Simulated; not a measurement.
**InGaP2: the effect of functional**

InGaP2:

```xyz
4
Lattice="2.0408 1.1783 6.6783 -2.0408 1.1783 6.6783 0.0000 -2.3565 6.6783" Properties=species:S:1:pos:R:3 pbc="T T T"
In    0.0000    0.0000   10.0125
Ga    0.0000    0.0000   20.0305
P     0.0000    0.0000    7.4137
P     0.0000    0.0000   17.6392
```

The cell comes from a database or a generator and needn't be the stable form of this composition.

The cell isn't the ideal one: volume scaled by 1.02.

Alike in all runs:

```yaml
Program: an electronic-structure code
Task: single point
Potentials_or_basis: all-electron LAPW, scalar-relativistic
Cutoff: 245 eV (chosen from the basis error)
Basis_error_allowed: 0.002 eV/atom
k_mesh: 8 × 8 × 8
Occupations: fermi-dirac, width 0.05 eV
Spin: no spin polarisation
```

| functional | gap on the mesh (eV) | pressure (GPa) | largest force (eV/Å) |
| --- | --- | --- | --- |
| LDA | 0.25 | -5.5 | 0.08 |
| PBEsol | 0.38 | -3.8 | 0.07 |
| r2SCAN | ? | ? | ? |

What does the run with functional r2SCAN give?

gap on the mesh 0.83 eV; pressure -3.2 GPa; largest force 0.07 eV/Å.

Caveats: spin-orbit coupling is left out, which moves the levels of the heavy elements.

A k mesh can miss the band edges.

Wall time of the runs with 4 atoms in the input: LDA single point, 55 s; PBEsol single point, 58 s; r2SCAN single point, 63 s. They ran on 2 threads of Intel Xeon at 2.7 GHz. The times give a sense of scale, and aren't a controlled comparison. The hosts were shared, and the program was a development build.
